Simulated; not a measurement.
# SiO$_{2}$ (I-42d), clamped-ion strain scan

Computed with DFT LDA, scalar-relativistic, plane waves, PAW. Settings: plane waves to 420 eV, k-mesh 8×8×8 (Γ-centred), Gaussian smearing 0.05 eV. No spin polarisation. Energies are free energies at this smearing, counted from the undisturbed cell; pressure is positive in compression.

The starting cell (relaxed at this level; this form isn't the usual structure):

```
CELL_PARAMETERS angstrom
-2.46250 2.46250 3.64367
2.46250 -2.46250 3.64367
2.46250 2.46250 -3.64367
ATOMIC_POSITIONS crystal
Si 0.00000 0.00000 0.00000
Si 0.75000 0.25000 0.50000
O 0.97428 0.62500 0.84928
O 0.37500 0.22428 0.34928
O 0.77572 0.12500 0.15072
O 0.87500 0.02572 0.65072
```

The cell is strained by ε times the Voigt pattern (1, 0, 0, 0, 0, 0) (xx, yy, zz, yz, xz, xy; engineering shear) with fractional coordinates fixed.

```csv
ε,ΔE (meV/atom)
-0.0200,5.6
-0.0150,3.1
-0.0100,1.4
-0.0050,0.3
0.0000,0.0
0.0050,0.3
0.0100,1.3
0.0150,3.0
0.0175,4.0
0.0200,5.2
```

(1) Predict the pressure (GPa) at each point.

## Answers

(1)
```tsv
ε	pressure (GPa)
-0.0200	3.6
-0.0150	2.6
-0.0100	1.7
-0.0050	0.9
0.0000	0.0
0.0050	-0.8
0.0100	-1.6
0.0150	-2.4
0.0175	-2.8
0.0200	-3.2
```

Timing: 10 of the runs behind this (LDA single point; inputs of 6 atoms) needed 7.5 to 11 s of wall time each (median 7.7 s), on 1 to 2 threads of Intel Xeon 6975P-C (Granite Rapids) or Intel Xeon at 2.5 GHz (Skylake/Cascade Lake). The hosts were shared with other jobs. The program was a development build.
